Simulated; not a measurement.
# Notes on ScCuO$_{2}$

```
Cu Sc O
1.0
     3.17293    0.00000    0.00000
    -1.58647    2.74784    0.00000
     0.00000    0.00000   11.23812
Cu Sc O
2 2 4
Direct
  0.33330 0.66670 0.25000
  0.66660 0.33330 0.75000
  0.00000 0.00000 0.50000
  0.00000 0.00000 0.00000
  0.33330 0.66670 0.08928
  0.66660 0.33330 0.58928
  0.33330 0.66670 0.41072
  0.66670 0.33340 0.91072
```

The numbers come from plane-wave PAW DFT: r2SCAN, with U_eff = 1.59 eV on Cu d (all-electron-ortho-atomic projectors), no spin polarisation, 500 eV, 9×9×3 Γ-centred k points, fermi-dirac occupations (width 0.1 eV). Nothing was relaxed.

Question: What does the stress say?

Answer: The pressure is 6.6 GPa (compression positive), so with the atoms held at these fractions the cell would first expand. The principal stresses 5.7, 5.7, 8.3 GPa differ, so its shape would change too.

Question: Which element gives electrons and which takes them?

Answer: Bader charges in e: Sc +2.09, Cu +0.57, O -1.33. In the mean Sc gives up most and O takes most.

Question: What is the band gap?

Answer: The gap is 2.83 eV, indirect (the least direct gap found is 2.86 eV). A semilocal functional usually gives too small a gap.

Question: Which orbitals make up the band edges?

Answer: Within 0.7 eV of the edges, the states project mainly on Cu d (65 %) and O p (20 %) below the gap and on Sc d (48 %) and Cu s (16 %) above it.

Question: Which atom feels the largest force, and which way?

Answer: The largest is on O8 (and as large on other atoms): 0.07 eV/Å, components (0.00, 0.00, -0.07). It makes 0° with the line to a nearest neighbour, Cu2 at 1.81 Å, pointing towards it.

Question: What do density and ELF say about some of the short contacts?

Answer: Cu–O at 1.81 Å: least valence density 0.90 e/Å³ and ELF 0.23 there. Sc–O at 2.09 Å: least valence density 0.51 e/Å³ and ELF 0.15 there. These are pseudo-fields; inside the PAW spheres they differ from the all-electron ones.

Origin: a database entry at a rescaled volume.

Time and hardware: the run behind this (8 atoms in its input) took 1.8 min on one thread (processor not recorded). The program was a development build.
